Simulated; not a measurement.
Input and command of a calculation (plane waves; scalar-relativistic PAW potentials unless the input names others):

```yaml
crystal:
  lattice:
    - [4.1181592738, 0.0, 0.0]
    - [0.0, 4.1190738614, 0.0]
    - [-2.0590796369, -2.0595369307, 2.9406516167]
  atoms:
    - { symbol: Sn, position: [0.5, 0.5, 0.0] }
    - { symbol: S, position: [0.0, 0.0, 0.0] }
basis:
  ecutwfc: 420
kpoints:
  mp_grid: { grid: [9, 9, 12] }
hamiltonian:
  xc: pbe
scf:
  occupations: { method: fixed }
  max_iter: 80
output:
  forces: true
  eigenvalues: true
  stress: true
relax:
  adjacent_minimum: "off"
  f_tol: 0.01
  max_steps: 50
  cell: { fix: [a, b, gamma], stress_tol: 0.1 }
```

```bash
dft run input.yaml --threads 4 --pin off --max-ram 10240MiB --backend cpu --events-out ev --progress --plain --runs-dir out
```

Abridged log:
```
Warning: crystal.symmetry: narrowed to the stabiliser of the k-point mesh — unitary ops 8 → 2; excluded 6 operations that carry a point of the 9×9×12 mesh (shift [0, 0, 0]) off the mesh (the run samples exactly the mesh kpoints.mp_grid names, as under crystal.symmetry.detect: false, and its converged state has the mesh's symmetry, not the crystal's; ε∞, the Born charges and the force constants of a linear response (`dielectric:` by the response, `phonons.method: dfpt`) are averaged over those of the crystal's operations that the state keeps within a tolerance, where `mesh_tensors`, `unaveraged ...
The last accepted step is kept in <dir> (removed where the run ends without a failure and the disk answers)
Pseudopotentials: kind: paw
Pseudopotential: Sn, paw, valence charge 14, recommended cutoff 420 eV (normal)
Pseudopotential: S, paw, valence charge 6, recommended cutoff 420 eV (normal)
Functional definition: PBE
Crystal: 2 atoms, lattice volume = 49.882 Å³
Basis set: ecut = 420 eV, 941 PW (Γ), exchange–correlation on 60×60×60 points (8 copies of the dense FFT grid, shifted against one another)
Bands: 14, of which v1, the nominal top of the filled ones, is band 10 counted from 1 (9 counted from 0)
Symmetry: 2 space group operations
k-points: 487 of 972
Initial density: superposition of atomic densities (neutral atoms: chi_scale 0, normalization atom), corrected by the library's trained network
Initial wavefunctions: pseudopotential atomic-orbital guess
Functional: x = pbe(κ = 0.804, μ = 0.21951497), c = pbe(β = 0.06672455)
SCF iter   1: F=—  HF=-6927.096965 eV  |F-HF|=—  |Δ(HF+E_count)|=         —  Δρ=7.59e-4  dr2=3.77e-4  ethr=1.77e-3  ⟨swp⟩=4.9  Hψ=33514  notcnv=0  defer=852
SCF iter   2: F=—  HF=-6927.095704 eV  |F-HF|=—  |Δ(HF+E_count)|=   1.26e-3  Δρ=4.93e-4  dr2=8.21e-5  ethr=1.89e-6  ⟨swp⟩=2.8  Hψ=17233  notcnv=0  defer=971
SCF iter   3: F=—  HF=-6927.095719 eV  |F-HF|=—  |Δ(HF+E_count)|=   1.53e-5  Δρ=2.17e-4  dr2=1.51e-5  ethr=4.11e-7  ⟨swp⟩=2.8  Hψ=11851  notcnv=0  defer=936
SCF iter   4: F=—  HF=-6927.095739 eV  |F-HF|=—  |Δ(HF+E_count)|=   1.94e-5  Δρ=6.55e-5  dr2=2.78e-6  ethr=7.54e-8  ⟨swp⟩=2.0  Hψ=11685  notcnv=0  defer=974
SCF iter   5: F=—  HF=-6927.095738 eV  |F-HF|=—  |Δ(HF+E_count)|=   5.89e-7  Δρ=4.34e-5  dr2=1.07e-6  ethr=1.39e-8  ⟨swp⟩=2.0  Hψ=11638  notcnv=0  defer=974
SCF iter   6: F=-6927.095737 eV  HF=-6927.095737 eV  |F-HF|=3.88e-9  |Δ(HF+E_count)|=   6.11e-7  Δρ=2.66e-6  dr2=2.37e-9  ethr=5.00e-10  ⟨swp⟩=6.3  Hψ=41382  notcnv=0
SCF 1 converged in 6 iterations: F = -6927.095737 eV  dr2 = 2.37e-9
relax step   1: F+E_penalty+E_count = -6927.09573734 eV  Δ(F+E_penalty+E_count) = +0.000e0 eV  max|allowed force component| = 0.000e0 eV/Å  Δτ_max = 0.0000 Å  P = +0.189 GPa  Ω = 49.882 Å³  fix = [a, b, gamma]  reactions: a +0.555, b +0.546 GPa; gamma +0.003 GPa/rad (6 SCF iters, dr2 threshold 1.00e-7 eV, accepted)
Crystal: 2 atoms, lattice volume = 49.635 Å³
Initial density: handed on by an earlier stage of this run
Initial wavefunctions: those handed on with the density
SCF iter   1: F=—  HF=-6927.096119 eV  |F-HF|=—  |Δ(HF+E_count)|=         —  Δρ=2.07e-4  dr2=3.19e-5  ethr=1.93e-7  ⟨swp⟩=3.0  Hψ=41173  notcnv=0  defer=970
SCF iter   2: F=—  HF=-6927.096119 eV  |F-HF|=—  |Δ(HF+E_count)|=   2.19e-7  Δρ=9.12e-5  dr2=5.49e-6  ethr=1.60e-7  ⟨swp⟩=2.5  Hψ=8959  notcnv=0  defer=970
SCF iter   3: F=—  HF=-6927.096119 eV  |F-HF|=—  |Δ(HF+E_count)|=   4.30e-7  Δρ=4.23e-5  dr2=1.41e-6  ethr=2.75e-8  ⟨swp⟩=2.0  Hψ=9253  notcnv=0  defer=970
SCF iter   4: F=-6927.096119 eV  HF=-6927.096119 eV  |F-HF|=2.03e-8  |Δ(HF+E_count)|=   1.96e-7  Δρ=7.57e-6  dr2=2.64e-8  ethr=1.00e-9  ⟨swp⟩=6.8  Hψ=40803  notcnv=0
SCF 2 converged in 4 iterations: F = -6927.096119 eV  dr2 = 2.64e-8
relax step   2: F+E_penalty+E_count = -6927.09611867 eV  Δ(F+E_penalty+E_count) = -3.813e-4 eV  max|allowed force component| = 0.000e0 eV/Å  Δτ_max = 0.0000 Å  P = +0.452 GPa  Ω = 49.635 Å³  energy of the carried Pulay correction = +3.565e-5 eV  fix = [a, b, gamma]  reactions: a +0.635, b +0.626 GPa; gamma +0.003 GPa/rad (4 SCF iters, dr2 threshold 2.00e-7 eV, accepted)
Initial wavefunctions: pseudopotential atomic-orbital guess (no wavefunctions were taken with the density)
SCF iter   1: F=—  HF=-6927.096077 eV  |F-HF|=—  |Δ(HF+E_count)|=         —  Δρ=9.40e-6  dr2=2.94e-8  ethr=1.88e-7  ⟨swp⟩=3.1  Hψ=51403  notcnv=0  defer=969
SCF iter   2: F=—  HF=-6927.096085 eV  |F-HF|=—  |Δ(HF+E_count)|=   8.18e-6  Δρ=5.18e-6  dr2=7.77e-9  ethr=1.47e-10  ⟨swp⟩=2.5  Hψ=12119  notcnv=0  defer=884
SCF iter   3: F=—  HF=-6927.096085 eV  |F-HF|=—  |Δ(HF+E_count)|=   1.02e-8  Δρ=2.31e-6  dr2=4.98e-9  ethr=3.89e-11  ⟨swp⟩=2.0  Hψ=11526  notcnv=0  defer=884
SCF iter   4: F=-6927.096085 eV  HF=-6927.096085 eV  |F-HF|=3.46e-11  |Δ(HF+E_count)|=   1.37e-9  Δρ=4.73e-7  dr2=6.99e-11  ethr=1.00e-12  ⟨swp⟩=6.6  Hψ=41698  notcnv=0
SCF 3 converged in 4 iterations: F = -6927.096085 eV  dr2 = 6.99e-11
SCF converged after 4 iterations
Free energy (F): -6927.096085 eV
Harris-Foulkes:  -6927.096085 eV  (|F-HF|=3.46e-11)
Internal energy: -6927.096085 eV  (E = F + TS)
E sigma→0 (E₀):  -6927.096085 eV
Fermi energy:    8.474084 eV
--- Forces (eV/Å), atoms counted from 1 ---
  atom   1  Sn     0.00000000     0.00000000     0.00000000
  atom   2  S      0.00000000     0.00000000     0.00000000
--- Stress (GPa, compression-positive) ---
        0.635192      -0.003259      -0.001751
       -0.003259       0.626175      -0.001748
       -0.001751      -0.001748       0.093432
  P = ⅓ Tr σ = 0.4516 GPa (4.516 kbar)
--- Relaxed structure (2 steps of the walk, 2 accepted, 1 SCFs on fresh bases) ---
  F+E_penalty+E_count = -6927.09608480 eV   max|allowed force component| = 0.000e0 eV/Å   (the final SCF, on the basis selected at the relaxed cell)
  cell:  # Å, volume = 49.6346 Å³
    - [4.11815921, -5.92899335e-8, -0.00069798]
    - [-5.93031010e-8, 4.11907380, -0.00069978]
    - [-2.05957798, -2.06003645, 2.92675145]
  atoms:
    - { symbol: Sn, position: [0.49999999, 0.49999999, 0.0] }
    - { symbol: S, position: [0.0, 0.0, 0.0] }
```

One setting here is unusual or wrong in general: fixed occupations typed without regard to the gap (scf.occupations: {"method": "gaussian", "width": 0.02} → {"method": "fixed"}). For this cell it did little harm to the result: the run converged in 14 SCF iterations over all its steps (reference: 18) with an energy at zero smearing within 0.01 meV/atom of the reference's, a relaxed volume of 24.82 Å³/atom, pressure 0.45 GPa, largest force 0.000 eV/Å, gap on the mesh 0.29 eV. The program drops the symmetry operations that the mesh breaks, which leaves more k-points to solve, 487 here. A reference run from the same start on usual settings converged, and the end of its own relaxation has a relaxed volume of 24.82 Å³/atom, pressure 0.45 GPa, largest force 0.000 eV/Å, gap on the mesh 0.29 eV.

The run took 31 s on 4 threads of Intel(R) Xeon(R) Processor @ 2.50GHz (Skylake/Cascade Lake) (shared host), peak memory 0.64 GiB.